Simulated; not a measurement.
## All-electron card of LaSe

```
CELL_PARAMETERS angstrom
0.00000 3.02400 3.02400
3.02400 0.00000 3.02400
3.02400 3.02400 0.00000
ATOMIC_POSITIONS crystal
La 0.00000 0.00000 0.00000
Se 0.50000 0.50000 0.50000
```

Atoms are numbered in the order listed.

The cell is COD entry 1537354, as deposited and not checked against the literature; nothing was relaxed.

No spin–orbit coupling, which matters for the heavy atoms here.

All numbers are computed: DFT, PBE, all-electron LAPW, scalar-relativistic; DFT, PBE, PAW with the program's default frozen-core files, scalar-relativistic.

For LAPW: a Γ-centred 7×7×7 k mesh, Fermi–Dirac smearing of 0.02 eV, basis error target 0.25 meV/atom, no spin polarisation. PAW takes a cutoff of 420 eV at this cell. The runs share mesh, smearing and spin set-up. Values come from LAPW unless marked.

```
Pressure at this cell                                                                                                  : 21.7 kbar
Band gap                                                                                                               : none: with an odd electron count and no spin polarisation the bands can't all be full, a metal in this set-up (spin order or a larger cell could open a gap)
Density of states at the Fermi level (0.2 eV bin)                                                                      : 1.75 states/eV per cell
Löwdin charges (with 0.05 e of the cell spilling out of the atomic basis, so their sizes and signs hang on that basis) : La1 0.20, Se2 -0.15 e
Bader charges (from the PAW run)                                                                                       : La1 +1.45, Se2 -1.45 e
Volume per atom                                                                                                        : 27.65 Å³
```

Timing: of two timed runs behind this (inputs of 2 atoms), the shorter took 24 s of wall time and the longer 47 s, on one thread (processor not recorded). Launch command: `dft run input.yaml --threads 1 --pin off --max-ram 2048MiB --backend cpu --events-out ev --progress --plain --runs-dir out`. The program was a development build.
